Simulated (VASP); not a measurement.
# YN (Fm-3m) in VASP: single point with PBE

Aim: the single point of YN with PBE.

Program: VASP 6.6.1. These are calculated values, not measurements. Logs are shortened: lines on timing, memory, paths and dates and some standing lists are left out, and cuts for length are marked.

### Step 1. The structure

The structure is cubic, space group Fm-3m (No. 225). The conventional cell has a = 4.877 Å, b = 4.877 Å, c = 4.877 Å, α = 90.00°, β = 90.00°, γ = 90.00°. Y (site symmetry m-3m) is surrounded by 6 N at 2.44 Å. Around N (site symmetry m-3m) lie 6 Y at 2.44 Å.

### Step 2. Single point, PBE

Contents of INCAR:

```
PREC = Accurate ; ENCUT = 450
EDIFF = 1E-7 ; ISMEAR = 0
SIGMA = 0.02 ; LREAL = False
LASPH = True ; NELM = 80
ALGO = Fast ; ISIF = 2
LWAVE = False ; LCHARG = True
GGA = PE ; LELF = True
LVHAR = True
```

Contents of KPOINTS:

```
Automatic mesh
0
Gamma
  5 5 5
```

Contents of POSCAR:

```
YN
1.0
    0.0000000000      2.4385000000      2.4385000000
    2.4385000000      0.0000000000      2.4385000000
    2.4385000000      2.4385000000      0.0000000000
Y N
1 1
Direct
    0.0000000000      0.0000000000      0.0000000000
    0.5000000000      0.5000000000      0.5000000000
```

Potentials or basis: VASP PAW PBE potentials, release 64 (Y_sv_GW, N_GW).

On the command line:

```sh
$ cat potpaw_PBE.64/Y_sv_GW/POTCAR potpaw_PBE.64/N_GW/POTCAR > POTCAR
$ mpirun -np 1 vasp_std > vasp.out
```

OUTCAR:

```text
PREC = Accurate
   ENCUT = 450
   EDIFF = 1E-7
   ISMEAR = 0
   LREAL = False
   LASPH = True
   NELM = 80
   ISIF = 2
   GGA = PE

 ion  position               nearest neighbor table
   1  0.000  0.000  0.000-
   2  0.500  0.500  0.500-

  LATTYP: Found a face centered cubic cell.
 ALAT       =     4.8770000000

  Lattice vectors:

 A1 = (   0.0000000000,   2.4385000000,   2.4385000000)
 A2 = (   2.4385000000,   0.0000000000,   2.4385000000)
 A3 = (   2.4385000000,   2.4385000000,   0.0000000000)

Analysis of symmetry for initial positions (statically):
=====================================================================
 Subroutine PRICEL returns:
 Original cell was already a primitive cell.

 Routine SETGRP: Setting up the symmetry group for a
 face centered cubic supercell.

 Subroutine GETGRP returns: Found 48 space group operations
 (whereof 48 operations were pure point group operations)
 out of a pool of 48 trial point group operations.

The static configuration has the point symmetry O_h .

Analysis of symmetry for dynamics (positions and initial velocities):
=====================================================================
 Subroutine PRICEL returns:
 Original cell was already a primitive cell.

 Routine SETGRP: Setting up the symmetry group for a
 face centered cubic supercell.

 Subroutine GETGRP returns: Found 48 space group operations
 (whereof 48 operations were pure point group operations)
 out of a pool of 48 trial point group operations.

The dynamic configuration has the point symmetry O_h .

 Subroutine INISYM returns: Found 48 space group operations
 (whereof 48 operations are pure point group operations),
 and found     1 'primitive' translations

----------------------------------------------------------------------------------------

                                     Primitive cell

  volume of cell :      29.0000

  direct lattice vectors                    reciprocal lattice vectors
     0.000000000  2.438500000  2.438500000    -0.205044084  0.205044084  0.205044084
     2.438500000  0.000000000  2.438500000     0.205044084 -0.205044084  0.205044084
     2.438500000  2.438500000  0.000000000     0.205044084  0.205044084 -0.205044084

  length of vectors
     3.448559772  3.448559772  3.448559772     0.355146772  0.355146772  0.355146772

  position of ions in fractional coordinates (direct lattice)
     0.000000000  0.000000000  0.000000000
     0.500000000  0.500000000  0.500000000

  ion indices of the primitive-cell ions
   primitive index   ion index
                 1           1
                 2           2

----------------------------------------------------------------------------------------

 KPOINTS: Automatic mesh

Automatic generation of k-mesh.
 Grid dimensions read from file:
 generate k-points for:    5    5    5

 Generating k-lattice:

  Cartesian coordinates                     Fractional coordinates (reciprocal lattice)
    -0.041008817  0.041008817  0.041008817     0.200000000  0.000000000  0.000000000
     0.041008817 -0.041008817  0.041008817     0.000000000  0.200000000  0.000000000
     0.041008817  0.041008817 -0.041008817     0.000000000  0.000000000  0.200000000

  Length of vectors
     0.071029354  0.071029354  0.071029354

  Shift w.r.t. Gamma in fractional coordinates (k-lattice)
     0.000000000  0.000000000  0.000000000

 Subroutine IBZKPT returns following result:
 ===========================================

 Found     10 irreducible k-points:

 Following reciprocal coordinates:
            Coordinates               Weight
  0.000000  0.000000  0.000000      1.000000
  0.200000  0.000000  0.000000      8.000000
  0.400000  0.000000  0.000000      8.000000
  0.200000  0.200000  0.000000      6.000000
  0.400000  0.200000  0.000000     24.000000
 -0.400000  0.200000  0.000000     24.000000
 -0.200000  0.200000  0.000000     12.000000
  0.400000  0.400000  0.000000      6.000000
 -0.400000  0.400000  0.000000     12.000000
 -0.400000  0.400000  0.200000     24.000000
   k-points           NKPTS =     10   k-points in BZ     NKDIM =     10   number of bands    NBANDS=     12
   number of dos      NEDOS =    301   number of ions     NIONS =      2
   total plane-waves  NPLWV =  13824
   dimension x,y,z NGX =    24 NGY =   24 NGZ =   24
   dimension x,y,z NGXF=    48 NGYF=   48 NGZF=   48
   ions per type =               1   1
   NGX,Y,Z   is equivalent  to a cutoff of  11.57, 11.57, 11.57 a.u.
   NGXF,Y,Z  is equivalent  to a cutoff of  23.14, 23.14, 23.14 a.u.
 SYSTEM =  unknown system
   PREC   = accura    normal or accurate (medium, high low for compatibility)
   ISTART =      0    job   : 0-new  1-cont  2-samecut
   ICHARG =      2    charge: 1-file 2-atom 10-const
   ISPIN  =      1    spin polarized calculation?
   LNONCOLLINEAR =      F non collinear calculations
   LSORBIT =      F    spin-orbit coupling
   LASPH  =      T    aspherical Exc in radial PAW
   ENCUT  =  450.0 eV  33.07 Ry    5.75 a.u.   5.96  5.96  5.96*2*pi/ulx,y,z
   NELM   =     80;   NELMIN=  2; NELMDL= -5     # of ELM steps
   EDIFF  = 0.1E-06   stopping-criterion for ELM
   LREAL  =      F    real-space projection
   EDIFFG = 0.1E-05   stopping-criterion for IOM
   NSW    =      0    number of steps for IOM
   IBRION =     -1    ionic relax: 0-MD 1-quasi-New 2-CG
   NFREE  =      0    steps in history (QN), initial steepest desc. (CG)
   ISIF   =      2    stress and relaxation
   ISYM   =      2    0-nonsym 1-usesym 2-fastsym
   POTIM  = 0.5000    time-step for ionic-motion
   TEBEG  =    0.0;   TEEND  =   0.0 temperature during run
   PSTRESS=    0.0 pullay stress
   NELECT =      16.0000    total number of electrons
   NUPDOWN=      -1.0000    fix difference up-down
   EMIN   =  10.00;   EMAX   =-10.00  energy-range for DOS
   EFERMI =   0.00;   METHOD = LEGACY
   ISMEAR =     0;   SIGMA  =   0.02  broadening in eV -4-tet -1-fermi 0-gaus
   EFERMI_NEDOS =   21; number of points for ismear=-14 and -15
   IALGO  =     68    algorithm
   IMIX   =      4    mixing-type and parameters
     AMIX     =   0.40;   BMIX     =  1.00
     AMIX_MAG =   1.60;   BMIX_MAG =  1.00
  volume/ion in A,a.u.               =      14.50        97.85
  Fermi-wavevector in a.u.,A,eV,Ry     =   1.342710  2.537353 24.529520  1.802869
  Thomas-Fermi vector in A             =   2.470842
   LORBIT       =      0    0 simple, 1 ext, 2 COOP (PROOUT), +10 PAW based schemes
   GGA     = PE    functional components
   LHFCALC =     F    Hartree Fock is set to
   AEXX    =    0.0000 exact exchange contribution
   IVDW    =     0    specifies the selected vdW correction
   LEPSILON=     F    determine dielectric tensor
   LRPA    =     F    only Hartree local field effects (RPA)
 non-spin polarized calculation
 RMM-DIIS sequential band-by-band and
 Gauss-broadening in eV      SIGMA  =   0.02
  energy-cutoff  :      450.00
  volume of cell :       29.00
 maximum number of plane-waves:       635
   NGX = 11   NGY = 11   NGZ = 11

 number of electron      16.0000003 magnetization

 Free energy of the ion-electron system (eV)
  ---------------------------------------------------
  ext. energy  EPLUGINS =         0.00000000
  ---------------------------------------------------
  free energy    TOTEN  =       -20.34626619 eV

  energy without entropy =      -20.34626619  energy(sigma->0) =      -20.34626619

 E-fermi :   7.8281     XC(G=0): -11.2644

 val. band max:        7.7076521214   @ k =   0.0000   0.0000   0.0000
 cond. band min:       8.0465178306   @ k =   0.4000   0.4000   0.0000
 fundamental gap:      0.3388657092
 Fermi energy:         7.8281385291

 k-point     1 :       0.0000    0.0000    0.0000
  band No.  band energies     occupation
      1     -33.0883      2.00000
      2     -12.7478      2.00000
      3     -12.7478      2.00000
      4     -12.7478      2.00000
      5      -5.2040      2.00000
      6       7.7076      2.00000
      7       7.7077      2.00000
      8       7.7077      2.00000
      9      10.8276      0.00000
     10      10.8276      0.00000
     11      10.8276      0.00000
     12      11.9297      0.00000

 k-point     2 :       0.2000    0.0000    0.0000
  band No.  band energies     occupation
      1     -33.0462      2.00000
      2     -13.1878      2.00000
      3     -12.7780      2.00000
      4     -12.7780      2.00000
      5      -4.5818      2.00000
      6       5.8680      2.00000
      7       6.6634      2.00000
      8       6.6634      2.00000
      9      11.1377      0.00000
     10      11.7339      0.00000
     11      11.7339      0.00000
     12      13.7194      0.00000

 k-point     3 :       0.4000    0.0000    0.0000
  band No.  band energies     occupation
      1     -32.9763      2.00000
      2     -13.8057      2.00000
      3     -12.8254      2.00000
      4     -12.8254      2.00000
      5      -3.6013      2.00000
      6       3.9026      2.00000
      7       5.5808      2.00000
      8       5.5808      2.00000
      9      12.6247      0.00000
     10      13.6409      0.00000
     11      13.6409      0.00000
     12      14.9612      0.00000

 k-point     4 :       0.2000    0.2000    0.0000
  band No.  band energies     occupation
      1     -33.0321      2.00000
      2     -13.1461      2.00000
      3     -12.8645      2.00000
      4     -12.8645      2.00000
      5      -4.5819      2.00000
      6       5.3345      2.00000
      7       7.2575      2.00000
      8       7.2575      2.00000
      9       9.4656      0.00000
     10      12.8385      0.00000
     11      12.8389      0.00000
     12      12.9122      0.00000

 k-point     5 :       0.4000    0.2000    0.0000
  band No.  band energies     occupation
      1     -32.9719      2.00000
      2     -13.5708      2.00000
      3     -12.9668      2.00000
      4     -12.9299      2.00000
      5      -4.1272      2.00000
      6       4.7834      2.00000
      7       6.0807      2.00000
      8       6.4712      2.00000
      9      10.0572      0.00000
     10      14.1353      0.00000
     11      14.3543      0.00000
     12      14.7880      0.00000

 k-point     6 :      -0.4000    0.2000    0.0000
  band No.  band energies     occupation
      1     -32.9485      2.00000
      2     -13.7223      2.00000
      3     -13.0972      2.00000
      4     -12.8851      2.00000
      5      -3.8079      2.00000
      6       4.3344      2.00000
      7       5.7075      2.00000
      8       5.8570      2.00000
      9      12.3372      0.00000
     10      13.0312      0.00000
     11      13.9371      0.00000
     12      15.7234      0.00000

 k-point     7 :      -0.2000    0.2000    0.0000
  band No.  band energies     occupation
      1     -32.9948      2.00000
      2     -13.4765      2.00000
      3     -13.0085      2.00000
      4     -12.7910      2.00000
      5      -4.0568      2.00000
      6       4.6981      2.00000
      7       5.7978      2.00000
      8       6.4881      2.00000
      9      11.5744      0.00000
     10      12.2178      0.00000
     11      13.5543      0.00000
     12      14.0214      0.00000

 k-point     8 :       0.4000    0.4000    0.0000
  band No.  band energies     occupation
      1     -32.9411      2.00000
      2     -13.5668      2.00000
      3     -13.0503      2.00000
      4     -13.0503      2.00000
      5      -4.6631      2.00000
      6       5.7478      2.00000
      7       7.2680      2.00000
      8       7.2680      2.00000
      9       8.0465      0.00000
     10      14.3697      0.00000
     11      14.6187      0.00000
     12      15.3583      0.00000

 k-point     9 :      -0.4000    0.4000    0.0000
  band No.  band energies     occupation
      1     -32.9266      2.00000
      2     -13.5207      2.00000
      3     -13.2867      2.00000
      4     -13.0236      2.00000
      5      -4.4693      2.00000
      6       5.8972      2.00000
      7       6.1398      2.00000
      8       6.6438      2.00000
      9       9.5249      0.00000
     10      14.4073      0.00000
     11      15.1452      0.00000
     12      15.4649      0.00000

 k-point    10 :      -0.4000    0.4000    0.2000
  band No.  band energies     occupation
      1     -32.9351      2.00000
      2     -13.5228      2.00000
      3     -13.2347      2.00000
      4     -13.0393      2.00000
      5      -4.2056      2.00000
      6       5.2412      2.00000
      7       6.0164      2.00000
      8       6.2437      2.00000
      9      10.8458      0.00000
     10      12.9696      0.00000
     11      15.0152      0.00000
     12      15.1747      0.00000

------------------------ aborting loop because EDIFF is reached ----------------------------------------

  FORCE on cell =-STRESS in cart. coord.  units (eV):
  Direction    XX          YY          ZZ          XY          YZ          ZX
  --------------------------------------------------------------------------------------
  -------------------------------------------------------------------------------------
  Total        0.2835900      0.2835900      0.2835900      0.0000000     -0.0000000      0.0000000
  in kB       15.6676292     15.6676292     15.6676292      0.0000000     -0.0000000      0.0000000
  external PRESSURE =      15.6676292 kB  Pullay stress =       0.0000000 kB

 VOLUME and BASIS-vectors are now :
 -----------------------------------------------------------------------------
  energy-cutoff  :      450.00
  volume of cell :       29.00
      direct lattice vectors                 reciprocal lattice vectors
     0.000000000  2.438500000  2.438500000    -0.205044084  0.205044084  0.205044084
     2.438500000  0.000000000  2.438500000     0.205044084 -0.205044084  0.205044084
     2.438500000  2.438500000  0.000000000     0.205044084  0.205044084 -0.205044084

 POSITION                                       TOTAL-FORCE (eV/Angst)
 -----------------------------------------------------------------------------------
      0.00000      0.00000      0.00000         0.000000      0.000000      0.000000
      2.43850      2.43850      2.43850         0.000000      0.000000     -0.000000
 -----------------------------------------------------------------------------------
    total drift:                                0.000000     -0.000000     -0.000000

  FREE ENERGIE OF THE ION-ELECTRON SYSTEM (eV)
  ---------------------------------------------------
  free  energy   TOTEN  =       -20.3462661914 eV

  energy  without entropy=      -20.3462661914  energy(sigma->0) =      -20.34626619
```

Wall time 9 s (1 thread of Intel Xeon Platinum 8488C (Sapphire Rapids), shared host); peak memory 0.14 GiB.

Results:

* Free energy: -20.3463 eV
* Band gap on the k mesh: 0.34 eV, indirect (least direct gap 0.78 eV)

Caveat: the k mesh is coarse (spacing up to 0.45 Å⁻¹), so the values aren't converged; the cutoff is under 1.25 times the usual one of these potentials, so pressure, stress and relaxed cells hold a basis-set (Pulay) error; an odd mesh through Γ misses points on the zone boundary, where band edges often lie.
